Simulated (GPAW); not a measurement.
# GaSb (F-43m) in GPAW: a series of runs, part 2 of 2

GPAW 26.7.0. The steps go on from the part before.

### 3 Relaxation of cell and atoms, PBE

run.py

```python
from ase.filters import FrechetCellFilter
from ase.io import read, write
from ase.optimize import BFGS
from gpaw import GPAW, PW

atoms = read('POSCAR')

calc = GPAW(mode=PW(600),
            xc='PBE',
            kpts={'size': (8, 8, 8), 'gamma': True},
            occupations={'name': 'fermi-dirac', 'width': 0.05},
            nbands=18,
            convergence={'density': 1e-05, 'forces': 0.0001},
            maxiter=150,
            txt='gpaw.txt')
atoms.calc = calc
opt = BFGS(FrechetCellFilter(atoms), trajectory='relax.traj', logfile='-')
done = opt.run(fmax=0.02, steps=60)
calc.write('gs.gpw')
write('result.traj', atoms)
print('Converged:', done)
print('Cell:', atoms.cell.cellpar().round(4))
print('Volume:', round(atoms.get_volume(), 4))
print(atoms.get_scaled_positions().round(5))
```

POSCAR

```
GaSb
1.0
    0.0000000000      3.0590000000      3.0590000000
    3.0590000000      0.0000000000      3.0590000000
    3.0590000000      3.0590000000      0.0000000000
Sb Ga
1 1
Direct
    0.7500000000      0.7500000000      0.7500000000
    0.0000000000      0.0000000000      0.0000000000
```

Potentials or basis: GPAW PAW data sets (gpaw-data 1.2.1), pw.

Command:

```bash
OMP_NUM_THREADS=1 python run.py
```

gpaw.txt:

```text
__  _  _
 | _ |_)|_||  |
 |__||  | ||/\| - 26.7.0

Input parameters:
  mode=PW(ecut=600.0),
  convergence={'density': 1e-05, 'forces': 0.0001},
  kpts=MonkhorstPack(size=(8, 8, 8), gamma=True),
  maxiter=150,
  nbands=18,
  occupations=Occupations(name='fermi-dirac', width=0.05),
  xc=XC(name='PBE')

Diagonalizing LCAO Hamiltonian
Converting LCAO to pw mode

                     Sb

       Ga

Atoms  # Å, Bohr magnetons
|   | symbol |        x |        y |        z |    initial magnetic moments |
|---|--------|----------|----------|----------|-----------------------------|
| 0 |     Sb | 4.588500 | 4.588500 | 4.588500 | ( 0.0000,  0.0000,  0.0000) |
| 1 |     Ga | 0.000000 | 0.000000 | 0.000000 | ( 0.0000,  0.0000,  0.0000) |

Unit cell  # Å
| periodic |        x |        y |        z |  lengths |    angles |
|----------|----------|----------|----------|----------|-----------|
|      yes | 0.000000 | 3.059000 | 3.059000 | 4.326079 | 60.000000 |
|      yes | 3.059000 | 0.000000 | 3.059000 | 4.326079 | 60.000000 |
|      yes | 3.059000 | 3.059000 | 0.000000 | 4.326079 | 60.000000 |

Number of symmetries: 24
Symmetry operations  # r_c * U_cc + t_c -> r_c
|    | kind |            matrix            |
|----|------|------------------------------|
|  0 |  E   |  1, 0, 0,  0, 1, 0,  0, 0, 1 |
|  1 |  σ   |  1, 0, 0,  0, 0, 1,  0, 1, 0 |
|  2 |  σ   |  1, 0,-1,  0, 1,-1,  0, 0,-1 |
|  3 |  C3  |  1, 0,-1,  0, 0,-1,  0, 1,-1 |
|  4 |  C3  |  1,-1, 0,  0,-1, 1,  0,-1, 0 |
|  5 |  σ   |  1,-1, 0,  0,-1, 0,  0,-1, 1 |
|  6 |  σ   |  0, 1, 0,  1, 0, 0,  0, 0, 1 |
|  7 |  C3  |  0, 1, 0,  0, 0, 1,  1, 0, 0 |
|  8 |  C2  |  0, 1,-1,  1, 0,-1,  0, 0,-1 |
|  9 |  S4  |  0, 1,-1,  0, 0,-1,  1, 0,-1 |
| 10 |  C3  |  0, 0, 1,  1, 0, 0,  0, 1, 0 |
| 11 |  σ   |  0, 0, 1,  0, 1, 0,  1, 0, 0 |
| 12 |  S4  |  0, 0,-1,  1, 0,-1,  0, 1,-1 |
| 13 |  C3  |  0, 0,-1,  0, 1,-1,  1, 0,-1 |
| 14 |  S4  |  0,-1, 1,  1,-1, 0,  0,-1, 0 |
| 15 |  C2  |  0,-1, 1,  0,-1, 0,  1,-1, 0 |
| 16 |  C3  |  0,-1, 0,  1,-1, 0,  0,-1, 1 |
| 17 |  S4  |  0,-1, 0,  0,-1, 1,  1,-1, 0 |
| 18 |  S4  | -1, 1, 0, -1, 0, 1, -1, 0, 0 |
| 19 |  C3  | -1, 1, 0, -1, 0, 0, -1, 0, 1 |
| 20 |  C3  | -1, 0, 1, -1, 1, 0, -1, 0, 0 |
| 21 |  S4  | -1, 0, 1, -1, 0, 0, -1, 1, 0 |
[... 167 lines left out ...]
Fermi level: 4.966
Eigenvalues  # (at kpt = [0.000, 0.000, 0.000])
| band index |      eig [eV] | occ [0-2] |
|------------|---------------|-----------|
|          0 |       -23.868 |     2.000 |
|          1 |       -23.868 |     2.000 |
|          2 |       -23.868 |     2.000 |
|          3 |       -23.852 |     2.000 |
|          4 |       -23.852 |     2.000 |
|          5 |        -6.562 |     2.000 |
[... 10 lines left out ...]
|         16 |        14.424 |     0.000 |
|         17 |        14.424 |     0.000 |

Gap: 0.092 eV
Transition (v -> c):
  (s=0, k=0, n=8, [0.00, 0.00, 0.00]) -> (s=0, k=0, n=9, [0.00, 0.00, 0.00])
No difference between direct/indirect transitions

Stress tensor  # eV/Ang^3
|         x |         y |         z |
|-----------|-----------|-----------|
| -0.014654 |  0.000000 |  0.000000 |
|  0.000000 | -0.014654 | -0.000000 |
|  0.000000 | -0.000000 | -0.014654 |

Forces  # eV/Ang
|       x |        y |        z |
|---------|----------|----------|
| 0.00000 | -0.00000 | -0.00000 |  # Sb   0
| 0.00000 | -0.00000 |  0.00000 |  # Ga   1

Interpolating wave functions to new cell

                     Sb

       Ga

Atoms  # Å, Bohr magnetons
|   | symbol |        x |         y |        z |    initial magnetic moments |
|---|--------|----------|-----------|----------|-----------------------------|
| 0 |     Sb | 4.602269 |  4.602269 | 4.602269 | ( 0.0000,  0.0000,  0.0000) |
| 1 |     Ga | 0.000000 | -0.000000 | 0.000000 | ( 0.0000,  0.0000,  0.0000) |

Unit cell  # Å
| periodic |        x |        y |        z |  lengths |    angles |
|----------|----------|----------|----------|----------|-----------|
|      yes | 0.000000 | 3.068179 | 3.068179 | 4.339061 | 60.000000 |
|      yes | 3.068179 | 0.000000 | 3.068179 | 4.339061 | 60.000000 |
|      yes | 3.068179 | 3.068179 | 0.000000 | 4.339061 | 60.000000 |

Number of symmetries: 24
Symmetry operations  # r_c * U_cc + t_c -> r_c
|    | kind |            matrix            |
|----|------|------------------------------|
|  0 |  E   |  1, 0, 0,  0, 1, 0,  0, 0, 1 |
|  1 |  σ   |  1, 0, 0,  0, 0, 1,  0, 1, 0 |
|  2 |  σ   |  1, 0,-1,  0, 1,-1,  0, 0,-1 |
|  3 |  C3  |  1, 0,-1,  0, 0,-1,  0, 1,-1 |
|  4 |  C3  |  1,-1, 0,  0,-1, 1,  0,-1, 0 |
|  5 |  σ   |  1,-1, 0,  0,-1, 0,  0,-1, 1 |
|  6 |  σ   |  0, 1, 0,  1, 0, 0,  0, 0, 1 |
|  7 |  C3  |  0, 1, 0,  0, 0, 1,  1, 0, 0 |
|  8 |  C2  |  0, 1,-1,  1, 0,-1,  0, 0,-1 |
|  9 |  S4  |  0, 1,-1,  0, 0,-1,  1, 0,-1 |
| 10 |  C3  |  0, 0, 1,  1, 0, 0,  0, 1, 0 |
| 11 |  σ   |  0, 0, 1,  0, 1, 0,  1, 0, 0 |
| 12 |  S4  |  0, 0,-1,  1, 0,-1,  0, 1,-1 |
| 13 |  C3  |  0, 0,-1,  0, 1,-1,  1, 0,-1 |
| 14 |  S4  |  0,-1, 1,  1,-1, 0,  0,-1, 0 |
| 15 |  C2  |  0,-1, 1,  0,-1, 0,  1,-1, 0 |
| 16 |  C3  |  0,-1, 0,  1,-1, 0,  0,-1, 1 |
| 17 |  S4  |  0,-1, 0,  0,-1, 1,  1,-1, 0 |
| 18 |  S4  | -1, 1, 0, -1, 0, 1, -1, 0, 0 |
| 19 |  C3  | -1, 1, 0, -1, 0, 0, -1, 0, 1 |
| 20 |  C3  | -1, 0, 1, -1, 1, 0, -1, 0, 0 |
| 21 |  S4  | -1, 0, 1, -1, 0, 0, -1, 1, 0 |
[... 166 lines left out ...]
Fermi level: 4.853
Eigenvalues  # (at kpt = [0.000, 0.000, 0.000])
| band index |      eig [eV] | occ [0-2] |
|------------|---------------|-----------|
|          0 |       -23.946 |     2.000 |
|        ... |               |           |
|          2 |       -23.946 |     2.000 |
|          3 |       -23.930 |     2.000 |
|          4 |       -23.930 |     2.000 |
|          5 |        -6.591 |     2.000 |
|          6 |         4.788 |     1.571 |
|          7 |         4.788 |     1.571 |
[... 8 lines left out ...]
|         16 |        14.324 |     0.000 |
|         17 |        14.324 |     0.000 |

No gap
No difference between direct/indirect transitions

Stress tensor  # eV/Ang^3
|         x |         y |         z |
|-----------|-----------|-----------|
| -0.011617 |  0.000000 | -0.000000 |
|  0.000000 | -0.011617 | -0.000000 |
| -0.000000 | -0.000000 | -0.011617 |

Forces  # eV/Ang
|        x |       y |        z |
|----------|---------|----------|
|  0.00000 | 0.00000 |  0.00000 |  # Sb   0
| -0.00000 | 0.00000 | -0.00000 |  # Ga   1

Interpolating wave functions to new cell

                     Sb

       Ga

Atoms  # Å, Bohr magnetons
|   | symbol |         x |        y |         z |    initial magnetic moments |
|---|--------|-----------|----------|-----------|-----------------------------|
| 0 |     Sb |  4.657709 | 4.657709 |  4.657709 | ( 0.0000,  0.0000,  0.0000) |
| 1 |     Ga | -0.000000 | 0.000000 | -0.000000 | ( 0.0000,  0.0000,  0.0000) |

Unit cell  # Å
| periodic |        x |         y |        z |  lengths |    angles |
|----------|----------|-----------|----------|----------|-----------|
|      yes | 0.000000 |  3.105139 | 3.105139 | 4.391330 | 60.000000 |
|      yes | 3.105139 | -0.000000 | 3.105139 | 4.391330 | 60.000000 |
|      yes | 3.105139 |  3.105139 | 0.000000 | 4.391330 | 60.000000 |

Number of symmetries: 24
Symmetry operations  # r_c * U_cc + t_c -> r_c
|    | kind |            matrix            |
|----|------|------------------------------|
|  0 |  E   |  1, 0, 0,  0, 1, 0,  0, 0, 1 |
|  1 |  σ   |  1, 0, 0,  0, 0, 1,  0, 1, 0 |
|  2 |  σ   |  1, 0,-1,  0, 1,-1,  0, 0,-1 |
|  3 |  C3  |  1, 0,-1,  0, 0,-1,  0, 1,-1 |
|  4 |  C3  |  1,-1, 0,  0,-1, 1,  0,-1, 0 |
|  5 |  σ   |  1,-1, 0,  0,-1, 0,  0,-1, 1 |
|  6 |  σ   |  0, 1, 0,  1, 0, 0,  0, 0, 1 |
|  7 |  C3  |  0, 1, 0,  0, 0, 1,  1, 0, 0 |
|  8 |  C2  |  0, 1,-1,  1, 0,-1,  0, 0,-1 |
|  9 |  S4  |  0, 1,-1,  0, 0,-1,  1, 0,-1 |
| 10 |  C3  |  0, 0, 1,  1, 0, 0,  0, 1, 0 |
| 11 |  σ   |  0, 0, 1,  0, 1, 0,  1, 0, 0 |
| 12 |  S4  |  0, 0,-1,  1, 0,-1,  0, 1,-1 |
| 13 |  C3  |  0, 0,-1,  0, 1,-1,  1, 0,-1 |
| 14 |  S4  |  0,-1, 1,  1,-1, 0,  0,-1, 0 |
| 15 |  C2  |  0,-1, 1,  0,-1, 0,  1,-1, 0 |
| 16 |  C3  |  0,-1, 0,  1,-1, 0,  0,-1, 1 |
| 17 |  S4  |  0,-1, 0,  0,-1, 1,  1,-1, 0 |
| 18 |  S4  | -1, 1, 0, -1, 0, 1, -1, 0, 0 |
| 19 |  C3  | -1, 1, 0, -1, 0, 0, -1, 0, 1 |
| 20 |  C3  | -1, 0, 1, -1, 1, 0, -1, 0, 0 |
| 21 |  S4  | -1, 0, 1, -1, 0, 0, -1, 1, 0 |
[... 167 lines left out ...]
Fermi level: 4.472
Eigenvalues  # (at kpt = [0.000, 0.000, 0.000])
| band index |      eig [eV] | occ [0-2] |
|------------|---------------|-----------|
|          0 |       -24.252 |     2.000 |
|        ... |               |           |
|          2 |       -24.252 |     2.000 |
|          3 |       -24.237 |     2.000 |
|          4 |       -24.237 |     2.000 |
|          5 |        -6.708 |     2.000 |
|          6 |         4.204 |     1.991 |
|          7 |         4.431 |     1.388 |
[... 8 lines left out ...]
|         16 |        13.931 |     0.000 |
|         17 |        13.931 |     0.000 |

No gap
No difference between direct/indirect transitions

Stress tensor  # eV/Ang^3
|         x |         y |         z |
|-----------|-----------|-----------|
| -0.000448 |  0.000000 | -0.000000 |
|  0.000000 | -0.000448 |  0.000000 |
| -0.000000 |  0.000000 | -0.000448 |

Forces  # eV/Ang
|        x |       y |       z |
|----------|---------|---------|
| -0.00000 | 0.00000 | 0.00000 |  # Sb   0
| -0.00000 | 0.00000 | 0.00000 |  # Ga   1

# Writing to gs.gpw (mode='')
```

Wall time 39 s (1 thread of Arm Neoverse V2, shared host); peak memory 0.2 GiB.

Results:

```
Free energy                            : -7.6661 eV
Relaxed volume                         : 29.94 Å³/atom
Relaxed cell                           : a = 4.391 Å, b = 4.391 Å, c = 4.391 Å, α = 60.00°, β = 60.00°, γ = 60.00°
Space group after relaxing (to 0.05 Å) : F-43m (No. 216)
Energy gained by relaxing              : 9.7 meV/atom
Ionic steps                            : 3
Pressure after relaxing                : 0.1 GPa
Band gap on the k mesh                 : none (metal or under the smearing width)
```

Step by step:
| step | energy change (eV) | largest force (eV/Å) | pressure (GPa) | volume (Å³) |
| --- | --- | --- | --- | --- |
| 1 | 0.0000 | 0.0000 | 2.35 | 57.25 |
| 2 | -0.0068 | 0.0000 | 1.86 | 57.77 |
| 3 | -0.0194 | 0.0000 | 0.07 | 59.88 |

Final structure:
```
CELL_PARAMETERS angstrom
0.00000 3.10514 3.10514
3.10514 0.00000 3.10514
3.10514 3.10514 0.00000
ATOMIC_POSITIONS crystal
Sb 0.75000 0.75000 0.75000
Ga 0.00000 0.00000 0.00000
```

Caveat: the real-space grid changes only in steps as the cell moves. Zero-point motion and thermal expansion aren't in these numbers.

### 4 Relaxation of cell and atoms, PBE, target pressure 2 GPa, at which the enthalpy is minimised

Edit run.py of step 3 so:

```diff
@@ -3,5 +3,6 @@
 from ase.optimize import BFGS
+from ase.units import GPa
 from gpaw import GPAW, PW
 
-atoms = read('POSCAR')
+atoms = read('GaSb.xyz')
 
@@ -16,3 +17,3 @@
 atoms.calc = calc
-opt = BFGS(FrechetCellFilter(atoms), trajectory='relax.traj', logfile='-')
+opt = BFGS(FrechetCellFilter(atoms, scalar_pressure=2 * GPa), trajectory='relax.traj', logfile='-')
 done = opt.run(fmax=0.02, steps=60)
```

GaSb.xyz

```xyz
2
Lattice="0.0000000000 3.0590000000 3.0590000000 3.0590000000 0.0000000000 3.0590000000 3.0590000000 3.0590000000 0.0000000000" Properties=species:S:1:pos:R:3 pbc="T T T"
Sb     4.5885000000      4.5885000000      4.5885000000
Ga     0.0000000000      0.0000000000      0.0000000000
```

Command:

```bash
OMP_NUM_THREADS=1 python run.py
```

Wall time 36 s (1 thread of Arm Neoverse V2, shared host); peak memory 0.2 GiB.

It converged, with:

| Item | Value |
| --- | --- |
| Free energy | -7.6516 eV |
| Relaxed volume | 28.81 Å³/atom |
| Relaxed cell | a = 4.335 Å, b = 4.335 Å, c = 4.335 Å, α = 60.00°, β = 60.00°, γ = 60.00° |
| Space group after relaxing (to 0.05 Å) | F-43m (No. 216) |
| Energy change on relaxing (the enthalpy is what falls) | -2.5 meV/atom |
| Ionic steps | 3 |
| Pressure after relaxing | 2.0 GPa |
| Band gap on the k mesh | none (metal or under the smearing width) |

Step by step:
| step | energy change (eV) | largest force (eV/Å) | pressure (GPa) | volume (Å³) |
| --- | --- | --- | --- | --- |
| 1 | 0.0000 | 0.0000 | 2.35 | 57.25 |
| 2 | -0.0011 | 0.0000 | 2.27 | 57.33 |
| 3 | -0.0050 | 0.0000 | 2.00 | 57.61 |

Final structure:
```
Sb Ga
1.0
     0.00000    3.06550    3.06550
     3.06550    0.00000    3.06550
     3.06550    3.06550    0.00000
Sb Ga
1 1
Cartesian
  4.5982 4.5982 4.5982
  0.0000 0.0000 0.0000
```

Levels at points of the mesh, in eV from the Fermi level:
```csv
k point,band 6,band 7,band 8,band 9,band 10,band 11,band 12,band 13
"(0.00, 0.00, 0.00)",-11.47,-0.07,-0.07,-0.07,-0.02,2.75,2.75,2.75
"(0.50, 0.50, 0.00)",-9.12,-6.80,-2.60,-2.60,0.87,1.22,8.64,8.64
"(0.50, 0.50, 0.50)",-9.91,-6.37,-1.21,-1.21,0.36,3.72,3.72,6.45
```

Caveat: the real-space grid changes only in steps as the cell moves.

### 5 Relaxation of cell and atoms, PBE, target pressure 5 GPa, at which the enthalpy is minimised

Edit run.py of step 4 so:

```diff
@@ -6,3 +6,3 @@
 
-atoms = read('GaSb.xyz')
+atoms = read('POSCAR')
 
@@ -17,3 +17,3 @@
 atoms.calc = calc
-opt = BFGS(FrechetCellFilter(atoms, scalar_pressure=2 * GPa), trajectory='relax.traj', logfile='-')
+opt = BFGS(FrechetCellFilter(atoms, scalar_pressure=5 * GPa), trajectory='relax.traj', logfile='-')
 done = opt.run(fmax=0.02, steps=60)
```

POSCAR is that of step 3.

Potentials or basis: GPAW PAW data sets (gpaw-data 1.2.1), pw.

Command:

```bash
OMP_NUM_THREADS=1 python run.py
```

gpaw.txt:

```text
__  _  _
 | _ |_)|_||  |
 |__||  | ||/\| - 26.7.0

Input parameters:
  mode=PW(ecut=600.0),
  convergence={'density': 1e-05, 'forces': 0.0001},
  kpts=MonkhorstPack(size=(8, 8, 8), gamma=True),
  maxiter=150,
  nbands=18,
  occupations=Occupations(name='fermi-dirac', width=0.05),
  xc=XC(name='PBE')

Diagonalizing LCAO Hamiltonian
Converting LCAO to pw mode

                     Sb

       Ga

Atoms  # Å, Bohr magnetons
|   | symbol |        x |        y |        z |    initial magnetic moments |
|---|--------|----------|----------|----------|-----------------------------|
| 0 |     Sb | 4.588500 | 4.588500 | 4.588500 | ( 0.0000,  0.0000,  0.0000) |
[... 522 lines left out ...]
|  4 |  C3  |  1,-1, 0,  0,-1, 1,  0,-1, 0 |
|  5 |  σ   |  1,-1, 0,  0,-1, 0,  0,-1, 1 |
|  6 |  σ   |  0, 1, 0,  1, 0, 0,  0, 0, 1 |
|  7 |  C3  |  0, 1, 0,  0, 0, 1,  1, 0, 0 |
|  8 |  C2  |  0, 1,-1,  1, 0,-1,  0, 0,-1 |
[... 225 lines left out ...]
       Ga

Atoms  # Å, Bohr magnetons
|   | symbol |         x |        y |        z |    initial magnetic moments |
|---|--------|-----------|----------|----------|-----------------------------|
| 0 |     Sb |  4.523773 | 4.523773 | 4.523773 | ( 0.0000,  0.0000,  0.0000) |
| 1 |     Ga | -0.000000 | 0.000000 | 0.000000 | ( 0.0000,  0.0000,  0.0000) |

Unit cell  # Å
| periodic |         x |         y |        z |  lengths |    angles |
|----------|-----------|-----------|----------|----------|-----------|
|      yes | -0.000000 |  3.015848 | 3.015848 | 4.265054 | 60.000000 |
|      yes |  3.015848 | -0.000000 | 3.015848 | 4.265054 | 60.000000 |
|      yes |  3.015848 |  3.015848 | 0.000000 | 4.265054 | 60.000000 |

Number of symmetries: 24
Symmetry operations  # r_c * U_cc + t_c -> r_c
|    | kind |            matrix            |
|----|------|------------------------------|
|  0 |  E   |  1, 0, 0,  0, 1, 0,  0, 0, 1 |
|  1 |  σ   |  1, 0, 0,  0, 0, 1,  0, 1, 0 |
|  2 |  σ   |  1, 0,-1,  0, 1,-1,  0, 0,-1 |
|  3 |  C3  |  1, 0,-1,  0, 0,-1,  0, 1,-1 |
|  4 |  C3  |  1,-1, 0,  0,-1, 1,  0,-1, 0 |
|  5 |  σ   |  1,-1, 0,  0,-1, 0,  0,-1, 1 |
|  6 |  σ   |  0, 1, 0,  1, 0, 0,  0, 0, 1 |
|  7 |  C3  |  0, 1, 0,  0, 0, 1,  1, 0, 0 |
|  8 |  C2  |  0, 1,-1,  1, 0,-1,  0, 0,-1 |
[... 213 lines left out ...]
Forces  # eV/Ang
|        x |        y |        z |
|----------|----------|----------|
|  0.00000 |  0.00000 | -0.00000 |  # Sb   0
| -0.00000 | -0.00000 | -0.00000 |  # Ga   1

# Writing to gs.gpw (mode='')
```

Run time: 49 s. Hardware: 1 thread of Arm Neoverse V2, shared host; peak memory 0.22 GiB.

Results:

* Free energy: -7.5925 eV
* Relaxed volume: 27.43 Å³/atom
* Relaxed cell: a = 4.265 Å, b = 4.265 Å, c = 4.265 Å, α = 60.00°, β = 60.00°, γ = 60.00°
* Space group after relaxing (to 0.05 Å): F-43m (No. 216)
* Energy change on relaxing (the enthalpy is what falls): +27.0 meV/atom
* Ionic steps: 4
* Pressure after relaxing: 5.0 GPa
* Band gap on the k mesh: 0.41 eV, direct

The path:
```csv
step,energy change (eV),largest force (eV/Å),pressure (GPa),volume (Å³)
1,0.0000,0.0000,2.35,57.25
2,0.0095,0.0000,2.93,56.67
3,0.0581,0.0000,5.16,54.73
4,0.0540,0.0000,4.99,54.86
```

Final structure:
```xyz
2
Lattice="0.0000 3.0158 3.0158 3.0158 0.0000 3.0158 3.0158 3.0158 0.0000" Properties=species:S:1:pos:R:3 pbc="T T T"
Sb    4.5238    4.5238    4.5238
Ga    0.0000    0.0000    0.0000
```

Caveat: the real-space grid changes only in steps as the cell moves; spin-orbit coupling is left out, which moves the levels of the heavy elements. A k mesh can miss the band edges.

### 6 Summary

```csv
task,cell,optimizer,fmax,max steps,convergence,target pressure,gap on the mesh (eV),pressure (GPa)
single point,as given,-,-,-,-,-,0.09,2.3
relaxation of cell and atoms,relaxed,BFGS,0.02 eV/Å,60,density=1e-05 forces=0.0001,-,none,0.1
relaxation of cell and atoms,relaxed to 2 GPa,BFGS,0.02 eV/Å,60,density=1e-05 forces=0.0001,2 GPa,none,2.0
relaxation of cell and atoms,relaxed to 5 GPa,BFGS,0.02 eV/Å,60,density=1e-05 forces=0.0001,5 GPa,0.41,5.0
```

Alike in all rows: level PBE; potentials or basis GPAW PAW data sets (gpaw-data 1.2.1), pw; no spin polarisation; k mesh 8 × 8 × 8; cutoff (eV) 600; smearing fermi-dirac 0.05 eV.

Caveats: the real-space grid changes only in steps as the cell moves (some runs); spin-orbit coupling is left out, which moves the levels of the heavy elements (some runs); the density grid can change from cell to cell, which puts small steps into energies and stress (some runs).

Total energies depend on the potentials used, so only differences within one code and one set of settings carry meaning.

### 7 How close it comes

Step 2. Measured gap of GaSb: 0.811 eV (direct; 4.2 K; a printed reference work, data compilation). This calculation gives 0.09 eV (-0.72 eV). Spin-orbit coupling on Ga, Sb is left out. The value is that of PBE on a finite k mesh, which can miss the band edges, without temperature or zero-point motion. Semilocal functionals fall short of measured gaps as a rule.
